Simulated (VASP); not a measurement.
# TiIN (Pmmn) in VASP: further runs, part 2 of 2

VASP 6.6.1. Earlier steps stand in the parts before.

**3. Relaxation of cell and atoms, PBEsol, target pressure 20 GPa, at which the enthalpy is minimised**

INCAR reads:

```
SYSTEM = TiIN
PREC = Accurate
ENCUT = 600
EDIFF = 1E-6
ISMEAR = -1
SIGMA = 0.05
LREAL = .False.
LASPH = .True.
NELM = 80
ALGO = Normal
ISIF = 3
LWAVE = .False.
LCHARG = .False.
GGA = PS
IBRION = 2
NSW = 40
EDIFFG = -0.005
PSTRESS = 200
```

KPOINTS reads:

```
regular mesh
0
Gamma
  6 5 3
  0 0 0
```

POSCAR reads:

```
TiIN
1.0
    3.5150000000      0.0000000000      0.0000000000
    0.0000000000      3.9410000000      0.0000000000
    0.0000000000      0.0000000000      8.9550000000
I Ti N
2 2 2
Direct
    0.0000000000      0.0000000000      0.6850000000
    0.5000000000      0.5000000000      0.3150000000
    0.5000000000      0.0000000000      0.9200000000
    0.0000000000      0.5000000000      0.0800000000
    0.0000000000      0.0000000000      0.0300000000
    0.5000000000      0.5000000000      0.9700000000
```

Potentials or basis: VASP PAW PBE potentials, release 64 (I, Ti_sv, N).

Command:

```sh
$ cat potpaw_PBE.64/I/POTCAR potpaw_PBE.64/Ti_sv/POTCAR potpaw_PBE.64/N/POTCAR > POTCAR
$ mpirun -np 1 vasp_std > vasp.out
```

It took 17 min on 1 thread of Intel Xeon Platinum 8488C (Sapphire Rapids), shared host; peak memory 0.33 GiB.

Results (log left out):

```yaml
Free_energy: -43.6668 eV
Relaxed_volume: 16.11 Å³/atom
Relaxed_cell: a = 3.323 Å, b = 3.848 Å, c = 7.560 Å, α = 90.00°, β = 90.00°, γ = 90.00°
Space_group_after_relaxing_to_0.05_Å: Pmmn (No. 59)
Energy_change_on_relaxing_the_enthalpy_is_what_falls: +182.6 meV/atom
Ionic_steps: 29
Pressure_after_relaxing: 20.0 GPa
Largest_force_after_relaxing: 0.004 eV/Å
Band_gap_on_the_k_mesh: 0.21 eV, indirect (least direct gap 0.34 eV)
```

Forces in eV/Å, atoms in the order of the input:
```
I    0.000  0.000 -0.004
I    0.000  0.000  0.004
Ti   0.000  0.000  0.001
Ti   0.000  0.000 -0.001
N    0.000  0.000  0.002
N    0.000  0.000 -0.002
```

The path:
```tsv
step	energy change (eV)	largest force (eV/Å)	pressure (GPa)	volume (Å³)
1	0.0000	0.8814	0.25	124.05
2	8.4253	5.6631	91.88	83.66
3	0.7409	1.6812	18.01	108.80
4	0.8627	1.7666	19.75	107.75
5	0.9010	1.7928	20.27	107.44
6	0.8602	1.3790	20.27	104.82
7	1.2766	0.7730	23.00	99.10
8	1.1876	0.6055	21.75	98.66
9	1.1600	0.5328	18.96	97.26
10	1.1724	0.5316	18.81	97.15
11	1.1499	0.5029	19.51	96.90
12	1.1776	0.4713	21.66	96.26
13	1.1718	0.4760	21.51	96.31
14	1.0919	0.3593	20.46	96.86
15	0.9988	0.2095	19.19	97.57
16	1.0234	0.1781	19.67	97.34
17	1.0538	0.1991	20.24	97.08
18	1.0524	0.1664	20.12	97.07
19	1.0530	0.0914	19.83	97.03
20	1.0549	0.0624	19.71	97.01
21	1.0926	0.0528	20.17	96.70
22	1.1077	0.0512	20.36	96.58
23	1.1011	0.0298	20.10	96.63
24	1.0995	0.0238	20.02	96.64
25	1.0996	0.0240	20.02	96.64
26	1.0980	0.0151	20.01	96.65
27	1.0933	0.0138	19.96	96.69
28	1.0951	0.0064	19.99	96.67
29	1.0959	0.0038	20.02	96.67
```

Final structure:
```
I Ti N
1.0
     3.32293    0.00000    0.00000
     0.00000    3.84788    0.00000
     0.00000    0.00000    7.56029
I Ti N
2 2 2
Cartesian
  0.0000 0.0000 4.8502
  1.6615 1.9239 2.7101
  1.6615 0.0000 6.9257
  0.0000 1.9239 0.6346
  0.0000 0.0000 0.4397
  1.6615 1.9239 7.1206
```

Levels at points of the mesh, in eV from the valence-band top:
| k point | band 22 | band 23 | band 24 | band 25 | band 26 | band 27 |
| --- | --- | --- | --- | --- | --- | --- |
| (0.00, 0.00, 0.00) | -1.00 | -0.28 | -0.13 | 0.75 | 2.09 | 2.18 |
| (0.50, 0.00, 0.00) | -1.64 | -0.87 | -0.87 | 1.04 | 1.04 | 1.95 |

Caveat: the cell is relaxed towards a set pressure, so the enthalpy falls and the energy may rise; the volume moved by over 15 % at a fixed basis, so the end points are rough; the PAW data sets were made with another functional, which shifts forces and pressure a little; spin-orbit coupling is left out, which moves the levels of the heavy elements; an odd mesh through Γ misses points on the zone boundary, where band edges often lie; this functional lacks dispersion, which binds the layers, so the pressure and a relaxed spacing across them are unreliable. As with any semilocal functional, this PBEsol gap is likely too small.

**4. Relaxation of cell and atoms, PBEsol, target pressure 30 GPa, at which the enthalpy is minimised**

Changes to INCAR since step 3:

```diff
@@ -17,2 +17,2 @@
 EDIFFG = -0.005
-PSTRESS = 200
+PSTRESS = 300
```

KPOINTS is that of step 3.

POSCAR is that of step 3.

Command:

```sh
$ cat potpaw_PBE.64/I/POTCAR potpaw_PBE.64/Ti_sv/POTCAR potpaw_PBE.64/N/POTCAR > POTCAR
$ mpirun -np 1 vasp_std > vasp.out
```

It took 20 min on 1 thread of Intel Xeon Platinum 8488C (Sapphire Rapids), shared host; peak memory 0.33 GiB.

The run converged. Its results:

| Property | Result |
| --- | --- |
| Free energy | -42.7714 eV |
| Relaxed volume | 15.15 Å³/atom |
| Relaxed cell | a = 3.268 Å, b = 3.824 Å, c = 7.272 Å, α = 90.00°, β = 90.00°, γ = 90.00° |
| Space group after relaxing (to 0.05 Å) | Pmmn (No. 59) |
| Energy change on relaxing (the enthalpy is what falls) | +331.9 meV/atom |
| Ionic steps | 35 |
| Pressure after relaxing | 30.0 GPa |
| Largest force after relaxing | 0.005 eV/Å |
| Band gap on the k mesh | 0.27 eV, indirect (least direct gap 0.46 eV) |

Forces in eV/Å, atoms in the order of the input:
```
I    0.000  0.000  0.001
I    0.000  0.000 -0.001
Ti   0.000  0.000  0.000
Ti   0.000  0.000  0.000
N    0.000  0.000 -0.005
N    0.000  0.000  0.005
```

Step by step:
| step | energy change (eV) | largest force (eV/Å) | pressure (GPa) | volume (Å³) |
| --- | --- | --- | --- | --- |
| 1 | 0.0000 | 0.8814 | 0.25 | 124.05 |
| 2 | 23.5498 | 11.1086 | 216.18 | 67.08 |
| 3 | 1.1929 | 2.1838 | 24.09 | 105.42 |
| 4 | 1.5364 | 2.4261 | 27.93 | 103.27 |
| 5 | 1.7526 | 2.5583 | 30.40 | 102.07 |
| 6 | 1.7095 | 1.9340 | 30.84 | 98.47 |
| 7 | 2.4596 | 0.9062 | 36.11 | 92.33 |
| 8 | 2.2473 | 0.7634 | 33.45 | 92.05 |
| 9 | 2.2316 | 1.0660 | 28.81 | 91.21 |
| 10 | 2.1705 | 0.7396 | 29.71 | 91.43 |
| 11 | 2.0741 | 0.7661 | 29.91 | 91.40 |
| 12 | 1.9957 | 0.7844 | 31.19 | 91.30 |
| 13 | 1.8976 | 0.4991 | 30.30 | 91.71 |
| 14 | 1.7668 | 0.4113 | 29.01 | 92.35 |
| 15 | 1.8190 | 0.3975 | 29.65 | 92.02 |
| 16 | 1.9881 | 0.3568 | 31.72 | 91.04 |
| 17 | 1.9674 | 0.3090 | 31.31 | 91.11 |
| 18 | 1.9124 | 0.1630 | 30.03 | 91.34 |
| 19 | 1.8359 | 0.2079 | 27.55 | 91.77 |
| 20 | 1.8786 | 0.0910 | 29.09 | 91.50 |
| 21 | 1.9178 | 0.0965 | 29.43 | 91.28 |
| 22 | 2.0369 | 0.1159 | 30.46 | 90.64 |
| 23 | 1.9845 | 0.1071 | 30.04 | 90.92 |
| 24 | 1.9843 | 0.0571 | 30.00 | 90.92 |
| 25 | 1.9843 | 0.0382 | 29.99 | 90.92 |
| 26 | 1.9852 | 0.0296 | 29.98 | 90.91 |
| 27 | 1.9869 | 0.0157 | 29.96 | 90.90 |
| 28 | 1.9917 | 0.0098 | 29.99 | 90.88 |
| 29 | 1.9977 | 0.0034 | 30.05 | 90.85 |
| 30 | 1.9963 | 0.0045 | 30.09 | 90.85 |
| 31 | 1.9940 | 0.0071 | 30.04 | 90.87 |
| 32 | 1.9944 | 0.0067 | 30.05 | 90.86 |
| 33 | 1.9892 | 0.0075 | 29.99 | 90.89 |
| 34 | 1.9911 | 0.0051 | 29.99 | 90.88 |
| 35 | 1.9913 | 0.0047 | 29.99 | 90.88 |

Final structure:
```
I Ti N
1.0
     3.26794    0.00000    0.00000
     0.00000    3.82444    0.00000
     0.00000    0.00000    7.27151
I Ti N
2 2 2
Direct
  0.00000 0.00000 0.63591
  0.50000 0.50000 0.36409
  0.50000 0.00000 0.91593
  0.00000 0.50000 0.08407
  0.00000 0.00000 0.06621
  0.50000 0.50000 0.93379
```

Levels at points of the mesh, in eV from the valence-band top:
```tsv
k point	band 20	band 21	band 22	band 23	band 24	band 25	band 26	band 27	band 28
(0.00, 0.00, 0.00)	-1.85	-1.58	-1.04	-0.19	-0.17	0.92	1.89	2.04	2.32
(0.50, 0.00, 0.00)	-2.61	-1.61	-1.61	-1.14	-1.14	0.65	0.65	2.08	2.08
```

Caveat: the cell is relaxed towards a set pressure, so the enthalpy falls and the energy may rise; the volume moved by over 15 % at a fixed basis, so the end points are rough; the PAW data sets were made with another functional, which shifts forces and pressure a little; spin-orbit coupling is left out, which moves the levels of the heavy elements; an odd mesh through Γ misses points on the zone boundary, where band edges often lie; this functional lacks dispersion, which binds the layers, so the pressure and a relaxed spacing across them are unreliable.

**5. The runs side by side**

```csv
cell,target pressure,gap on the mesh (eV),pressure (GPa)
relaxed to 10 GPa,10 GPa,0.16,10.0
relaxed to 20 GPa,20 GPa,0.21,20.0
relaxed to 30 GPa,30 GPa,0.27,30.0
```

Alike in all rows: task relaxation of cell and atoms; level PBEsol; potentials or basis VASP PAW PBE potentials, release 64 (I, Ti_sv, N); no spin polarisation; k mesh 6 × 5 × 3; cutoff (eV) 600; smearing fermi-dirac 0.05 eV.

Caveats: the cell is relaxed towards a set pressure, so the enthalpy falls and the energy may rise; the volume moved by over 15 % at a fixed basis, so the end points are rough; the PAW data sets were made with another functional, which shifts forces and pressure a little; spin-orbit coupling is left out, which moves the levels of the heavy elements; an odd mesh through Γ misses points on the zone boundary, where band edges often lie; this functional lacks dispersion, which binds the layers, so the pressure and a relaxed spacing across them are unreliable.

Total energies depend on the potentials used, so only differences within one code and one set of settings carry meaning.
